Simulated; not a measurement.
**HfBrN: short molecular dynamics**

The task, for HfBrN: follow short trajectories in a supercell.

Program: an electronic-structure code. Level of theory: DFT PBEsol, scalar-relativistic, plane waves, PAW. These are calculated values, not measurements.

## (1) The starting structure

Symmetry: Pmmn, No. 59, orthorhombic system. The conventional cell has a = 3.561 Å, b = 4.117 Å, c = 8.644 Å, α = 90.00°, β = 90.00°, γ = 90.00°. Hf (site symmetry mm2) has 4 N at 2.12 to 2.16 Å and 2 Br at 2.73 Å as nearest neighbours. Br (site symmetry mm2) is surrounded by 2 Hf at 2.73 Å. N (site symmetry mm2) has 4 Hf at 2.12 to 2.16 Å as nearest neighbours.

Structure file:

```cif
data_structure
_symmetry_space_group_name_H-M 'Pmmn:1'
_symmetry_Int_Tables_number 59
_cell_length_a 3.5609
_cell_length_b 4.1165
_cell_length_c 8.6440
_cell_angle_alpha 90.000
_cell_angle_beta 90.000
_cell_angle_gamma 90.000
_cell_volume 126.71
loop_
_atom_site_label
_atom_site_type_symbol
_atom_site_symmetry_multiplicity
_atom_site_Wyckoff_symbol
_atom_site_fract_x
_atom_site_fract_y
_atom_site_fract_z
_atom_site_occupancy
Hf1 Hf 2 b 0.00000 0.50000 0.10000 1
Br1 Br 2 a 0.50000 0.50000 0.33930 1
N1 N 2 a 0.50000 0.50000 0.95900 1
```

Source of the structure: the Crystallography Open Database.

## (2) A first look at the start

input.yaml

```yaml
crystal:
  lattice:
    - [3.5609, 0.0, 0.0]
    - [0.0, 4.1165, 0.0]
    - [0.0, 0.0, 8.644]
  atoms:
    - { symbol: Hf, position: [0.0, 0.5, 0.1] }
    - { symbol: Hf, position: [0.5, 0.0, 0.9] }
    - { symbol: Br, position: [0.5, 0.5, 0.3393] }
    - { symbol: Br, position: [0.0, 0.0, 0.6607] }
    - { symbol: "N", position: [0.5, 0.5, 0.959] }
    - { symbol: "N", position: [0.0, 0.0, 0.041] }
basis:
  ecutwfc: 420
kpoints:
  mp_grid: { grid: [6, 4, 2] }
hamiltonian:
  xc: pbesol
scf:
  occupations: { method: gaussian, width: 0.1 }
output:
  forces: true
  stress: true
  eigenvalues: true
```

Run with:

```bash
> dft run input.yaml --threads 4 --pin off --max-ram 5120MiB --backend cpu --events-out ev --progress --plain --runs-dir out
```

The program printed, cut to the lines that bear on the results:

```text
[...]
SCF converged after 8 iterations
Free energy (F): -37436.213275 eV
[...]
E sigma→0 (E₀):  -37436.213275 eV
Fermi energy:    9.582689 eV
[...]
--- Forces (eV/Å), atoms counted from 1 ---
  atom   1  Hf     0.00000000     0.00000000    -0.38466607
  atom   2  Hf     0.00000000     0.00000000     0.38466607
  atom   3  Br     0.00000000     0.00000000    -0.17747970
  atom   4  Br     0.00000000     0.00000000     0.17747970
  atom   5  N      0.00000000     0.00000000     0.46232875
  atom   6  N      0.00000000     0.00000000    -0.46232875
[...]
--- Stress (GPa, compression-positive) ---
       -3.065107       0.000000       0.000000
        0.000000      -0.643964       0.000000
        0.000000       0.000000      -2.019800
  P = ⅓ Tr σ = -1.9096 GPa (-19.096 kbar)
--- Band table (eV; the first three rows and the last of 24) ---
[...]
```

Wall time 4.5 s (4 threads of Arm Neoverse N1, shared host); peak memory 0.53 GiB.

No relaxation comes first: the listed cell is the starting point.

## (3) Reference: the perfect supercell

input.yaml

```yaml
crystal:
  lattice:
    - [3.5609, 4.1165, 0.0]
    - [-7.1218, 4.1165, 0.0]
    - [0.0, 0.0, 8.644]
  atoms:
    - { symbol: Hf, position: [0.6666666667, 0.8333333333, 0.1] }
    - { symbol: Hf, position: [0.3333333333, 0.1666666667, 0.1] }
    - { symbol: Hf, position: [0.0, 0.5, 0.1] }
    - { symbol: Hf, position: [0.5, 0.5, 0.9] }
    - { symbol: Hf, position: [0.1666666667, 0.8333333333, 0.9] }
    - { symbol: Hf, position: [0.8333333333, 0.1666666667, 0.9] }
    - { symbol: Br, position: [0.8333333333, 0.6666666667, 0.3393] }
    - { symbol: Br, position: [0.5, 1.0, 0.3393] }
    - { symbol: Br, position: [0.1666666667, 0.3333333333, 0.3393] }
    - { symbol: Br, position: [0.3333333333, 0.6666666667, 0.6607] }
    - { symbol: Br, position: [0.0, 0.0, 0.6607] }
    - { symbol: Br, position: [0.6666666667, 0.3333333333, 0.6607] }
    - { symbol: "N", position: [0.8333333333, 0.6666666667, 0.959] }
    - { symbol: "N", position: [0.5, 1.0, 0.959] }
    - { symbol: "N", position: [0.1666666667, 0.3333333333, 0.959] }
    - { symbol: "N", position: [0.3333333333, 0.6666666667, 0.041] }
    - { symbol: "N", position: [0.0, 0.0, 0.041] }
    - { symbol: "N", position: [0.6666666667, 0.3333333333, 0.041] }
  symmetry: { detect: false }
basis:
  ecutwfc: 420
kpoints:
  mp_grid: { grid: [2, 2, 2], shift: [0.5, 0.5, 0.5] }
hamiltonian:
  xc: pbesol
scf:
  occupations: { method: gaussian, width: 0.1 }
output:
  forces: true
  stress: true
  eigenvalues: true
```

Run with:

```bash
> dft run input.yaml --threads 4 --pin off --max-ram 5120MiB --backend cpu --events-out ev --progress --plain --runs-dir out
```

The program printed, cut to the lines that bear on the results:

```text
Warning: RAYON_NUM_THREADS=4 ignored (pool sized by the plan → 4); use --threads N
[...]
Pseudopotentials: kind: paw
Pseudopotential: Hf, paw, valence charge 26, recommended cutoff 420 eV (normal), Hf.paw
Pseudopotential: Br, paw, valence charge 7, recommended cutoff 420 eV (normal), Br.paw
Pseudopotential: N, paw, valence charge 5, recommended cutoff 420 eV (normal), N.paw
Functional definition: PBEsol
[...]
Crystal: 18 atoms, lattice volume = 380.123 Å³
Basis set: ecut = 420 eV, 7395 PW (Γ), exchange–correlation on 80×120×120 points (8 copies of the dense FFT grid, shifted against one another)
Bands: 137, of which v1, the nominal top of the filled ones, is band 114 counted from 1 (113 counted from 0)
Symmetry: 1 space group operations
k-points: 4 of 8 (time reversal used)
[...]
SCF iter   1: F=—  HF=-112308.776250 eV  |F-HF|=—  |Δ(HF+E_count)|=         —  Δρ=9.00e-3  dr2=3.42e-1  ethr=1.77e-3  ⟨swp⟩=6.0  Hψ=2197  notcnv=0
[...]
SCF iter   8: F=-112308.701467 eV  HF=-112308.701467 eV  |F-HF|=3.82e-8  |Δ(HF+E_count)|=   3.10e-7  Δρ=2.28e-6  dr2=3.24e-8  ethr=4.39e-11  ⟨swp⟩=9.5  Hψ=2845  notcnv=0
[...]
SCF converged after 8 iterations
Free energy (F): -112308.701467 eV
[...]
E sigma→0 (E₀):  -112308.701467 eV
Fermi energy:    9.574967 eV
[...]
--- Forces (eV/Å), atoms counted from 1 ---
  atom   1  Hf    -0.00002309     0.00003075    -0.40815638
  atom   2  Hf     0.00003464    -0.00001599    -0.40815016
  atom   3  Hf    -0.00001350    -0.00001499    -0.40812707
  atom   4  Hf     0.00000970     0.00001802     0.40812639
  atom   5  Hf    -0.00002446     0.00002804     0.40815172
  atom   6  Hf     0.00001342    -0.00004715     0.40815642
  atom   7  Br     0.00000002    -0.00000014    -0.18307375
  atom   8  Br     0.00000044    -0.00000027    -0.18307265
[...]
--- Stress (GPa, compression-positive) ---
       -3.106103      -0.162939       0.000000
       -0.162939      -0.744405       0.000000
        0.000000       0.000000      -2.143060
  P = ⅓ Tr σ = -1.9979 GPa (-19.979 kbar)
--- Band table (eV) ---
[...]
```

Run time: 12 s. Hardware: 4 threads of Arm Neoverse N1, shared host; peak memory 1.2 GiB.

## (4) Molecular dynamics, 2600 K

15 steps of 1 fs with a Nosé–Hoover thermostat, velocities drawn for 2600 K, at 1.10 times the reference volume.

Edit input.yaml of step 3 so:

```diff
@@ -2,5 +2,5 @@
   lattice:
-    - [3.5609, 4.1165, 0.0]
-    - [-7.1218, 4.1165, 0.0]
-    - [0.0, 0.0, 8.644]
+    - [3.6758462631, 4.2493810953, 0.0]
+    - [-7.3516925263, 4.2493810953, 0.0]
+    - [0.0, 0.0, 8.923029318]
   atoms:
@@ -24,3 +24,2 @@
     - { symbol: "N", position: [0.6666666667, 0.3333333333, 0.041] }
-  symmetry: { detect: false }
 basis:
@@ -32,3 +31,5 @@
 scf:
-  occupations: { method: gaussian, width: 0.1 }
+  occupations: { method: fermi_dirac, width: 0.2241 }
+  lower_state_search: "off"
+  convergence: { dr2_threshold: 1.0e-07 }
 output:
@@ -36,2 +37,8 @@
   stress: true
-  eigenvalues: true
+md:
+  timestep: 1.0
+  n_steps: 15
+  ensemble: nvt_nose_hoover
+  temperature: 2600.0
+  initial_velocities: maxwell_boltzmann
+  seed: 25351
```

Run with:

```bash
> dft run input.yaml --threads 4 --pin off --max-ram 5120MiB --backend cpu --events-out ev --progress --plain --runs-dir out
```

The program printed, cut to the lines that bear on the results:

```text
Warning: md: disabling space-group detection — thermal motion breaks the input geometry's symmetry, so no spatial operation reduces the k-mesh or symmetrises the density; time reversal is kept, so that k and −k are solved as one point where they differ and the mesh holds both, and exact [...]
Warning: output.stress: scf.convergence.dr2_threshold = 1e-7 eV (the SCF's general default) is looser than the 1.8e-9 eV advised for a printed stress (1e-10 eV for each atom of the cell: 18). What an SCF threshold leaves in a stress goes as its square root, and in the free energy as the [...]
Warning: RAYON_NUM_THREADS=4 ignored (pool sized by the plan → 4); use --threads N
band count auto-derived: 145 (N_el = 228.0; filled up to band 114; 137 by the electrons, moments and atoms)
[...]
[... 5 set-up lines as earlier in the session ...]
[...]
Crystal: 18 atoms, lattice volume = 418.135 Å³
Basis set: ecut = 420 eV, 8187 PW (Γ), exchange–correlation on 80×120×120 points (8 copies of the dense FFT grid, shifted against one another)
Bands: 145, of which v1, the nominal top of the filled ones, is band 114 counted from 1 (113 counted from 0)
[... 1 set-up line as earlier in the session ...]
k-points: 4 of 8 (time reversal used)
[...]
SCF iter   1: F=—  HF=-112307.227890 eV  |F-HF|=—  |Δ(HF+E_count)|=         —  Δρ=8.74e-3  dr2=3.71e-1  ethr=1.77e-3  ⟨swp⟩=5.5  Hψ=2230  notcnv=0
[...]
md step     0: t =     0.00 fs  T =  2600.0 K  F+E_penalty+E_count = -112307.15087558 eV  E_kin = 5.713292 eV  conserved = -112301.43758363 eV  P_inst = -8.8087 GPa  (8 SCF iters)
[...]
md step     2: t =     2.00 fs  T =  2551.6 K  F+E_penalty+E_count = -112307.04439394 eV  E_kin = 5.607032 eV  conserved = -112301.43737264 eV  P_inst = -8.8324 GPa  (8 SCF iters)
[...]
md step     3: t =     3.00 fs  T =  2514.4 K  F+E_penalty+E_count = -112306.96242363 eV  E_kin = 5.525255 eV  conserved = -112301.43721043 eV  P_inst = -8.8012 GPa  (8 SCF iters)
[...]
SCF iter   4: F=—  HF=-112306.864762 eV  |F-HF|=—  |Δ(HF+E_count)|=   1.03e-4  Δρ=7.33e-5  dr2=2.89e-5  ethr=2.23e-7  ⟨swp⟩=2.0  Hψ=916  notcnv=0
```

## (5) The log goes on: dynamics (nvt_nose_hoover) at 2600 K, volume x 1.1

Output, continued, cut to the lines that bear on the results:

```text
SCF iter   5: F=—  HF=-112306.864532 eV  |F-HF|=—  |Δ(HF+E_count)|=   2.31e-4  Δρ=2.34e-5  dr2=3.43e-6  ethr=1.27e-8  ⟨swp⟩=2.0  Hψ=896  notcnv=0
[...]
md step     4: t =     4.00 fs  T =  2470.0 K  F+E_penalty+E_count = -112306.86453225 eV  E_kin = 5.427626 eV  conserved = -112301.43701548 eV  P_inst = -8.7436 GPa  (8 SCF iters)
[...]
md step     7: t =     7.00 fs  T =  2308.6 K  F+E_penalty+E_count = -112306.50849007 eV  E_kin = 5.072879 eV  conserved = -112301.43630875 eV  P_inst = -8.4350 GPa  (2 SCF iters)
[...]
md step    10: t =    10.00 fs  T =  2141.4 K  F+E_penalty+E_count = -112306.13895405 eV  E_kin = 4.705540 eV  conserved = -112301.43564391 eV  P_inst = -7.9852 GPa  (7 SCF iters)
[...]
md step    13: t =    13.00 fs  T =  2010.3 K  F+E_penalty+E_count = -112305.84777201 eV  E_kin = 4.417503 eV  conserved = -112301.43536752 eV  P_inst = -7.4696 GPa  (3 SCF iters)
[...]
E sigma→0 (E₀):  -112305.707194 eV
Entropy (-TS):   -0.023906 eV (-1.328 meV/atom)
Fermi energy:    8.326406 eV
[...]
--- Forces (eV/Å), atoms counted from 1 ---
  atom   1  Hf    -1.06541308    -0.49664116    -3.28063836
  atom   2  Hf     0.98393069     0.04926253    -1.42986145
  atom   3  Hf    -0.20462746     0.24999436    -2.08071473
  atom   4  Hf     0.17175054     0.61871611     1.56218815
  atom   5  Hf    -0.13311427     0.74400625     0.90145540
  atom   6  Hf    -0.20128708    -3.16085436     0.87223525
  atom   7  Br    -0.08288916     0.00083497     0.69458065
  atom   8  Br     0.33208421     0.07746458    -0.86534655
[...]
--- Stress (GPa, compression-positive) ---
      -10.068413      -0.168275      -0.789893
       -0.168275      -8.594487       0.190626
       -0.789893       0.190626      -6.154167
  P = ⅓ Tr σ = -8.2724 GPa (-82.724 kbar)
--- MD trajectory: 15 steps, t = 0.0 → 15.0 fs ---
  final state: T = 1953.0 K   F+E_penalty+E_count = -112305.71914731 eV   E_kin = 4.291548 eV
  conserved energy: peak-to-peak 2.216e-3 eV (1.231e-4 eV/atom) over 15.0 fs
```

It took 2.8 min on 4 threads of Arm Neoverse N1, shared host; peak memory 1.5 GiB.

## (6) The trajectory in numbers

Step by step (energy changes from step 0; pressure with its kinetic part):

```tsv
time (fs)	T (K)	potential (meV/atom)	conserved (meV/atom)	pressure (GPa)
0.0	2600	0.0	0.00	-8.8
1.0	2580	2.4	0.00	-8.8
2.0	2552	5.9	0.01	-8.8
3.0	2514	10.5	0.02	-8.8
4.0	2470	15.9	0.03	-8.7
5.0	2420	22.1	0.04	-8.7
6.0	2365	28.7	0.06	-8.6
7.0	2309	35.7	0.07	-8.4
8.0	2251	42.7	0.08	-8.3
9.0	2195	49.6	0.10	-8.1
10.0	2141	56.2	0.11	-8.0
11.0	2092	62.3	0.12	-7.8
12.0	2048	67.7	0.12	-7.6
13.0	2010	72.4	0.12	-7.5
14.0	1979	76.3	0.12	-7.3
15.0	1953	79.5	0.12	-7.1
```

Frames as positions (Å) and forces (eV/Å):

```xyz
18
Lattice="3.676 4.249 0.000 -7.352 4.249 0.000 0.000 0.000 8.923" Properties=species:S:1:pos:R:3:forces:R:3 pbc="T T T" time_fs=10.0 T_K=2141
Hf   -3.649    6.420    0.910   -0.822   -0.208   -2.700
Hf   -0.028    2.089    0.928    0.755   -0.115   -1.299
Hf   -3.681    2.133    0.909    0.015    0.010   -1.975
Hf   -1.853    4.214    8.032    0.198    0.362    1.486
Hf   -5.504    4.269    8.040   -0.253    0.743    0.912
Hf    1.836    4.315    8.000   -0.084   -2.376    0.887
Br   -1.830    6.320    2.904   -0.030    0.025    0.056
Br   -5.580    6.329    3.044    0.246    0.056   -0.895
Br   -1.781    2.216    2.967   -0.449   -0.116   -0.326
Br   -3.722    4.258    5.930    0.299   -0.095    0.665
Br   -0.009   -0.076    5.981    0.139    0.126    0.259
Br    0.113    4.213    5.865   -0.479    0.054    0.820
N    -1.902    6.382    8.419    0.550   -0.898    1.869
N    -5.485    6.356    8.435    0.500    0.138    1.851
N    -1.951    1.981    8.592    0.023    2.377    0.867
N    -3.668    4.263    0.463    0.230   -0.716   -0.991
N     0.002    0.089    0.326    0.115   -1.591   -0.383
N    -0.008    4.052    0.337   -0.954    2.225   -1.104
18
Lattice="3.676 4.249 0.000 -7.352 4.249 0.000 0.000 0.000 8.923" Properties=species:S:1:pos:R:3:forces:R:3 pbc="T T T" time_fs=15.0 T_K=1953
Hf   -3.637    6.443    0.915   -1.065   -0.497   -3.281
Hf   -0.041    2.071    0.943    0.984    0.049   -1.430
Hf   -3.684    2.138    0.913   -0.205    0.250   -2.081
Hf   -1.860    4.197    8.036    0.172    0.619    1.562
Hf   -5.500    4.280    8.047   -0.133    0.744    0.901
Hf    1.834    4.344    7.986   -0.201   -3.161    0.872
Br   -1.826    6.294    2.841   -0.083    0.001    0.695
Br   -5.612    6.307    3.048    0.332    0.077   -0.865
Br   -1.754    2.261    2.935   -0.655   -0.150    0.053
Br   -3.743    4.263    5.951    0.385   -0.132    0.495
Br   -0.013   -0.113    6.025    0.216    0.180   -0.070
Br    0.168    4.195    5.854   -0.627    0.085    0.706
N    -1.922    6.366    8.395    0.600   -0.805    2.007
N    -5.460    6.351    8.418    0.491    0.255    1.957
N    -2.008    1.960    8.631    0.506    2.540    0.554
N    -3.659    4.254    0.487    0.133   -0.724   -0.985
N     0.005    0.099    0.294    0.036   -1.612   -0.063
N    -0.034    4.002    0.295   -0.886    2.281   -1.028
```

Pair distribution functions g(r) over the second half, up to half the cell's height:

```tsv
r (Å)	Hf-N	Br-Hf
1.85	0.0	0.0
1.95	1.5	0.0
2.05	5.8	0.0
2.15	9.8	0.0
2.25	19.2	0.0
2.35	7.3	0.0
2.45	1.5	0.0
2.55	0.0	0.0
2.65	0.0	3.0
```

## (7) Results

| quantity | value |
| --- | --- |
| mean temperature, second half (2600 K run) | 2084 K, spread 99 K |
| mean pressure, second half (2600 K run) | -7.7 GPa |
| mean potential energy above the perfect cell (2600 K run) | 149 meV/atom |
| mean square move, first to last frame (2600 K run) | Br 0.03, Hf 0.01, N 0.03 Å² |
| largest change of the conserved energy (2600 K run) | 0.12 meV/atom |

**Reading.** Over the second half of the 2600 K run the temperature averages 2084 K, with a standard deviation of 99 K. The conserved energy moves by 0.12 meV/atom, 0.0 % of the kinetic energy at the starting temperature, which is small. Among the stored frames no atom gets farther than 0.2 Å from its first place (drift of the whole removed), against a shortest distance of 2.19 Å, so within this short run the atoms stay near their sites. The trajectories are far too short for converged averages. These runs have no spin-orbit coupling; with Hf it would split and shift bands. Layers here are held mostly by dispersion, which this level lacks, so their spacing and the stiffness across them are unreliable there.
